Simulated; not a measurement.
ZrAl₃, space group Pm-3m: an equation of state with a fit, run with the program's Python interface.

`run_eos.py`:
```python
"""Bulk modulus of ZrAl3 from an E(V) curve."""

import dft as az
import numpy as np
from scipy.optimize import curve_fit

vectors0 = np.array([
    [4.08196, 0.0, 0.0],
    [0.0, 4.08196, 0.0],
    [0.0, 0.0, 4.08196],
])
sites = [
    ("Zr", (0.0, 0.0, 0.0)),
    ("Al", (0.0, 0.5, 0.5)),
    ("Al", (0.5, 0.0, 0.5)),
    ("Al", (0.5, 0.5, 0.0)),
]


def crystal_on(cell):
    crystal = az.Crystal(lattice=az.Lattice.of(cell))
    for symbol, position in sites:
        crystal = crystal.atom(symbol, position)
    return crystal

def vinet(v, e0, v0, b0, b1):
    eta = (v / v0) ** (1 / 3)
    return e0 + 2 * b0 * v0 / (b1 - 1) ** 2 * (2 - (5 + 3 * b1 * (eta - 1) - 3 * eta) * np.exp(-1.5 * (b1 - 1) * (eta - 1)))


def main() -> None:
    # scale the volume, keep shape and fractions
    volumes, energies, pressures = [], [], []
    for scale in np.linspace(0.95, 1.07, 5):
        cell = vectors0 * scale ** (1 / 3)
        calculation = (
            crystal_on(cell).calculation()
            .occupations("Fermi-Dirac")
            .functional("PBEsol")
            .basis(420)  # cutoff of the orbital basis
            .kpoints(6, 6, 6)
            .stress()  # GPa
        )
        rep = calculation.run().report
        volumes.append(abs(np.linalg.det(cell)) / len(sites))
        energies.append(rep["free_energy_ev"] / len(sites))
        pressures.append(np.trace(rep["stress_gpa"]) / 3)
        print(f"V = {volumes[-1]:8.4f} A^3/atom  F = {energies[-1]:.5f} eV/atom  P = {pressures[-1]:8.3f} GPa")

    guess = (min(energies), volumes[int(np.argmin(energies))], 0.5, 4.5)
    (e0, v0, b0, b1), _ = curve_fit(vinet, np.array(volumes), np.array(energies), p0=guess, maxfev=20000)
    print(f"Vinet fit: V0 = {v0:.4f} A^3/atom, B0 = {160.21766 * b0:.1f} GPa, B1 = {b1:.2f}")
    print("largest residual", round(1000 * float(np.abs(vinet(np.array(volumes), e0, v0, b0, b1) - energies).max()), 3), "meV/atom")


if __name__ == "__main__":
    main()
```

Its results, one of them left out:

| V (Å³/atom) | F less the lowest row shown (meV/atom) |
| --- | --- |
| 16.154 | 10.72 |
| 16.664 | 0.00 |
| 17.174 | 0.49 |
| 17.684 | ? |
| 18.194 | 28.89 |

What is the missing energy at 17.684 Å³ an atom?

A third-order Birch-Murnaghan fit, E = E0 + (9 V0 B0 / 16) [(t - 1)³ B' + (t - 1)² (6 - 4t)] with t = (V0/V)^(2/3), through the 4 rows shown gives V0 = 16.891 Å³, B0 = 108.5 GPa, B' = 4.14 and E0 = -1.06 meV. At V = 17.684 Å³, t = 0.96989, and the fit interpolates to 10.58 meV. The run gave 10.59 meV, a miss of 0.00 meV.

The run is spin-unpolarised. For a metal this k-point mesh is coarse: on a finer one energies can move by several to tens of meV an atom and pressures by half a GPa or more, differences at one mesh by less. Pressure is positive in compression. The structure comes from a database of computed cells and needn't be a stable or known phase. It ran for 5.8 s on 1 thread of Arm Neoverse V2 (shared host), peak memory 0.44 GiB.
